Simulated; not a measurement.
**TaS2: equation of state**

An exercise on one series of results from a longer session: the logs are not shown, and one member is left open.

Computed with an electronic-structure code (DFT PBEsol, scalar-relativistic, unless a step's input says otherwise).

### The starting structure

Symmetry: P-3m1, No. 164, trigonal system. Conventional cell: a = 3.350 Å, b = 3.350 Å, c = 5.860 Å, α = 90.00°, β = 90.00°, γ = 120.00°. Ta (site symmetry -3m) is surrounded by 6 S at 2.43 Å. Around S (site symmetry 3m) lie 3 Ta at 2.43 Å.

Coordinates:

```
Ta S
1.0
     3.35000    0.00000    0.00000
    -1.67500    2.90119    0.00000
     0.00000    0.00000    5.86000
Ta S
1 2
Cartesian
  0.0000 0.0000 0.0000
  0.0000 1.9341 1.4650
  1.6750 0.9671 4.3950
```

Atoms are numbered in the order of the input: Ta1, S2, S3.

The first run:

input.yaml reads:

```yaml
crystal:
  lattice:
    - [3.3047262715, 0.0, 0.0]
    - [-1.6523631358, 2.8619769037, 0.0]
    - [0.0, 0.0, 5.7808011022]
  atoms:
    - { symbol: Ta, position: [0.0, 0.0, 0.0] }
    - { symbol: S, position: [0.3333333333, 0.6666666667, 0.25] }
    - { symbol: S, position: [0.6666666667, 0.3333333333, 0.75] }
kpoints:
  mp_grid: { grid: [8, 8, 4] }
  band_path:
    path:
      - [0.0, 0.0, 0.0]
      - [0.5, 0.0, 0.0]
      - [0.3333333333, 0.3333333333, 0.0]
      - [0.0, 0.0, 0.0]
      - [0.0, 0.0, 0.5]
      - [0.5, 0.0, 0.5]
      - [0.3333333333, 0.3333333333, 0.5]
      - [0.0, 0.0, 0.5]
      - [0.5, 0.0, 0.5]
    npoints: 5
scf:
  occupations: { method: fermi_dirac, width: 0.02 }
hamiltonian:
  xc: pbesol
  pseudopotentials: { kind: all_electron, lapw: { basis_error: 0.001 } }
output:
  forces: true
  stress: true
  eigenvalues: true
```

The run is started by

```
$ dft run input.yaml --threads 1 --pin off --max-ram 4096MiB --backend cpu --events-out ev --progress --plain --runs-dir out
```

Among the steps run: Volume × 0.96, LAPW; Volume × 0.96, PAW; Volume × 0.96, crystal datasets; Volume × 0.99, LAPW; Volume × 0.99, PAW; Volume × 0.99, crystal datasets; Volume × 1.02, LAPW; Volume × 1.02, PAW; Volume × 1.02, crystal datasets; Volume × 1.06, LAPW; Volume × 1.06, PAW; Volume × 1.06, crystal datasets.

One table of the session follows, with a row left open; its other results are not shown here.

| method | volume (Å³/atom) | pressure (GPa) | largest force (eV/Å) |
| --- | --- | --- | --- |
| LAPW | 18.225 | ? | ? |
| LAPW | 18.795 | 5.83 | 1.143 |
| LAPW | 19.364 | 1.49 | 0.642 |
| LAPW | 20.123 | -3.37 | 0.051 |
| PAW | 18.225 | 10.97 | 1.717 |
| PAW | 18.795 | 5.88 | 1.151 |
| PAW | 19.364 | 1.50 | 0.645 |
| PAW | 20.123 | -3.40 | 0.050 |
| crystal datasets | 18.225 | 10.87 | 1.703 |
| crystal datasets | 18.795 | 5.83 | 1.143 |
| crystal datasets | 19.364 | 1.49 | 0.642 |
| crystal datasets | 20.123 | -3.38 | 0.051 |

**Question.** Estimate the row for LAPW, 18.225.

The run gave: pressure (GPa): 10.88; largest force (eV/Å): 1.703. In the column «pressure (GPa)» it lies between crystal datasets, 18.225 (10.87) and PAW, 18.225 (10.97).

Limits of these values: Shape and positions are held, so a fully relaxed modulus can be lower. Warnings in the runs' records: gradients without spin orbit, crystal datasets made.

Time and hardware: 12 timed runs behind this (inputs of 3 atoms) took 3.6 to 31 s of wall time each (median 13 s), on one thread of Arm Neoverse V2. The hosts were shared, so the times are rough. The program was a development build.
